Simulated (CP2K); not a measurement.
Crystal: GaAs.

```xyz
2
Lattice="3.9978 0.0000 0.0000 1.9989 3.4622 0.0000 1.9989 1.1541 3.2642" Properties=species:S:1:pos:R:3 pbc="T T T"
As    5.9967    3.4622    2.4481
Ga    0.0000    0.0000    0.0000
```

Base run:

- Program: CP2K 2026.2
- Functional: PBE
- Potentials or basis: POTENTIAL_UZH As GTH-PBE-q5, Ga GTH-PBE-q13; ccGRB-D basis
- Density cutoff: 6123 eV
- k mesh: 8 × 8 × 8
- Occupations: fermi-dirac, width 0.05 eV
- Spin: no spin polarisation

Its results: band gap on the k mesh 0.60 eV, direct; pressure 5.8 GPa.

**Question.** The run is repeated on the same cell with these changes: potentials or basis from POTENTIAL_UZH As GTH-PBE-q5, Ga GTH-PBE-q13; ccGRB-D basis to POTENTIAL_UZH As GTH-PBE-q5, Ga GTH-PBE-q13; TZVP-MOLOPT-PBE-GTH basis; basis sets from As ccGRB-D-q5, Ga ccGRB-D-q13 to As TZVP-MOLOPT-PBE-GTH-q5, Ga TZVP-MOLOPT-PBE-GTH-q13. What comes out?

**Answer.** Band gap on the k mesh 0.48 eV, direct; pressure 4.0 GPa.

Caveats: the basis of atomic orbitals isn't converged, which shifts pressures, moduli and gaps; the run breaks the cell's symmetry a little (some runs).

A k mesh can miss the band edges.

Cost: of two timed runs behind this (inputs of 2 atoms), the shorter took 15 s of wall time and the longer 39 s, on one thread of Arm Neoverse V1. Launch command: `OMP_NUM_THREADS=1 cp2k.psmp -i gaas_charges.inp -o gaas_charges.out`. The hosts were shared, so the times are rough.
